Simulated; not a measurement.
## Calculated electric field gradients for ZrO2 under strain

The cell is a refined structure from the COD, relaxed with PBE at fixed cell and then changed (z compressed by 1 %, ions relaxed).

```
Zr O
1.0
     3.59610    0.00000    0.00000
     0.00000    3.59610    0.00000
     0.00000    0.00000    5.12523
Zr O
2 4
Direct
  0.00000 0.00000 0.00000
  0.50000 0.50000 0.50000
  0.00000 0.50000 0.20443
  0.00000 0.50000 0.70443
  0.50000 0.00000 0.29557
  0.50000 0.00000 0.79557
```

Sites (sets of like atoms) are named by element and the number of their first atom in this list.

Computed with an electronic-structure code: DFT, PBE, plane waves and PAW, scalar-relativistic, 420 eV cutoff, Γ-centred 8×8×6 k-points, Fermi–Dirac smearing 0.02 eV.

V_zz is the principal component of the electric field gradient with the largest magnitude, η = (V_xx − V_yy)/V_zz and C_Q = eQV_zz/h.

Zr-91: I = 5/2, Q = -176.0 mb; O-17: I = 5/2, Q = -25.58 mb. Q values from Pyykkö, Mol. Phys. 116, 1328 (2018).

| site | atoms (order as listed) | first shell | V_zz (10²¹ V/m²) | η | C_Q (MHz) |
| --- | --- | --- | --- | --- | --- |
| Zr | 1, 2 | 8 O at 2.08–2.35 Å | 4.94 | 0.00 | -21.0 |
| O | 3, 4, 5, 6 | 4 Zr at 2.08–2.35 Å | 1.04 | 0.15 | -0.644 |

An axis of threefold or higher order runs through Zr, so V_zz lies along it and η is zero.

Without spin–orbit coupling (the program notes it for Zr) the gradients can shift by some per cent, and by up to a factor of two, as the program warns. At this changed cell the PBE pressure is 7 GPa.

The relaxation (3 steps) took 12 s of wall time (12 s of CPU time) and 0.51 GiB at its peak, on 1 thread of Intel Xeon 6975P-C (Granite Rapids) (x86_64; 16 cores open to the job, memory cap 3.0 GiB, no GPU), a shared host with a load of 0.6 a core.
